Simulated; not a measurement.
One structure, 4 elements: BP, AlP, GaP, InP

Plane-wave DFT with scalar-relativistic PAW potentials, cutoff 420 eV, Γ-centred meshes chosen by cell and gap, Gaussian smearing with energies taken to zero width. Every cell was relaxed (cell and atoms) in a run of its own, within the symmetry of its start. Functional: PBEsol.

All members share space group P6_3mc and the same sites; only the element on one set of sites changes (B, Al, Ga, In). Members needn't be the stable form of their composition. Energies over the elements, where given, are against the elements' standard states in the same functional (H₂, N₂, O₂ and halogens uncorrected, Hg as a solid). The first member:

Space group P6_3mc (No. 186). a = 3.179 Å, b = 3.179 Å, c = 5.274 Å, α = 90.00°, β = 90.00°, γ = 120.00°
```tsv
atom	site	symmetry	x	y	z
B	2b	3m.	0.6667	0.3333	0.5005
P	2b	3m.	0.6667	0.3333	0.8745
```

Q: How do size, gap and binding change down the group?

A:
| compound | V (Å³/atom) | a (Å) | c (Å) | gap on mesh (eV) | energy over elements (eV/atom) |
| --- | --- | --- | --- | --- | --- |
| BP | 11.54 | 3.179 | 5.274 | 0.83 | -0.433 |
| AlP | 20.47 | 3.862 | 6.340 | 1.83 | -0.572 |
| GaP | 20.10 | 3.833 | 6.319 | 1.29 | -0.402 |
| InP | 25.38 | 4.149 | 6.811 | 0.63 | -0.207 |

Over the series the volume has no steady trend down the group (least for B); the gap has no steady trend; binding against the elements is strongest for Al. Ga is no larger than Al here (20.10 against 20.47 Å³/atom), as one expects from the filled 3d shell's poor screening.

Run times: 9 timed runs behind this took 0.42 to 73 s of wall time each (median 7.3 s), on 1 to 8 threads of various AMD EPYC, Arm Neoverse and Intel Xeon processors (where recorded). Launch command of the longest: `dft run input.yaml --threads 1 --pin off --max-ram 2560MiB --backend cpu --events-out ev --progress --plain --runs-dir out`. Some hosts were shared, so the times are rough. The program was a development build.
